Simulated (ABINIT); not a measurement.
BaO2:

```
Ba O
1.0
    -1.90080    1.90080    3.38930
     1.90080   -1.90080    3.38930
     1.90080    1.90080   -3.38930
Ba O
1 2
Direct
  0.00000 0.00000 0.00000
  0.60930 0.60930 0.00000
  0.39070 0.39070 0.00000
```

Program: ABINIT 10.8.3 (patched build). Alike in all runs: no spin polarisation; cell as given; k mesh 10 × 10 × 10; smearing fermi-dirac 0.05 eV.

Problem. Order these runs on this cell by their pressure, lowest first.
A. level PBE; potentials or basis JTH PAW PBE v2.0; cutoff (eV) 626; fine-grid cutoff 1224.51 eV
B. level r2SCAN; potentials or basis JTH PAW PBE v2.0; cutoff (eV) 762; fine-grid cutoff 1360.57 eV
C. level PBEsol; potentials or basis JTH PAW PBE v2.0; cutoff (eV) 626; fine-grid cutoff 1224.51 eV
D. level LDA; potentials or basis JTH PAW LDA v2.0; cutoff (eV) 626; fine-grid cutoff 1224.51 eV

Solution. D (-3.7 GPa), C (-0.3 GPa), B (2.2 GPa), A (4.3 GPa).

Caveats: this set's barium file shifts pressures by 1.5 GPa and gaps by 0.1 eV against other sets; the atomic spheres overlap; the PAW data sets were made with another functional, which shifts forces and pressure a little (some runs).

Wall times with 3 atoms in the input: PBE single point, 91 s; LDA band structure, 2.5 min; PBEsol band structure, 2.7 min; r2SCAN band structure, 8.1 min. They ran on one thread of Arm Neoverse V2 or Intel Xeon 6975P-C (Granite Rapids). Each time covers all that its run computed. The hosts were shared with other jobs, which can slow a run.
